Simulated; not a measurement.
The system is YbAs.

```
Yb As
1.0
     0.00000    2.84900    2.84900
     2.84900    0.00000    2.84900
     2.84900    2.84900    0.00000
Yb As
1 1
Direct
  0.00000 0.00000 0.00000
  0.50000 0.50000 0.50000
```

Base run:

```yaml
Program: an electronic-structure code
Functional: revPBE
Potentials_or_basis: built-in PAW
Cutoff: "420 eV (not typed: the program's choice for these potentials)"
k_mesh: 8 × 8 × 8
Occupations: fermi-dirac, width 0.05 eV
Spin: collinear spin, ferromagnetic start
Starting_moments: "[1.0, 0.0] μB"
```

Its results: band gap on the k mesh none (metal or under the smearing width); pressure 5.5 GPa; net moment 0.00 μB per cell.

Question: The run is repeated on the same cell with these changes: functional from revPBE to RPBE. What comes out?

Answer: Band gap on the k mesh none (metal or under the smearing width); pressure 6.1 GPa; net moment 0.00 μB per cell.

Caveats: spin-orbit coupling is left out, which moves the levels of the heavy elements; without U or exact exchange the f levels are misplaced, which can close gaps and shift moments and volumes; the PAW data sets come from PBE, with cores solved anew for the run's functional, which leaves a small shift of forces and pressure; the starting moments weren't kept.

Wall-clock times with 2 atoms in the input: RPBE band structure, 7.8 s; revPBE band structure, 7.8 s. They ran on 2 threads of Arm Neoverse V1. Launch command: `dft run input.yaml --threads 2 --pin off --max-ram 5632MiB --backend cpu --events-out ev --progress --plain --runs-dir out`. Each time covers all that its run computed. The hosts were shared with other jobs. The program was a development build.
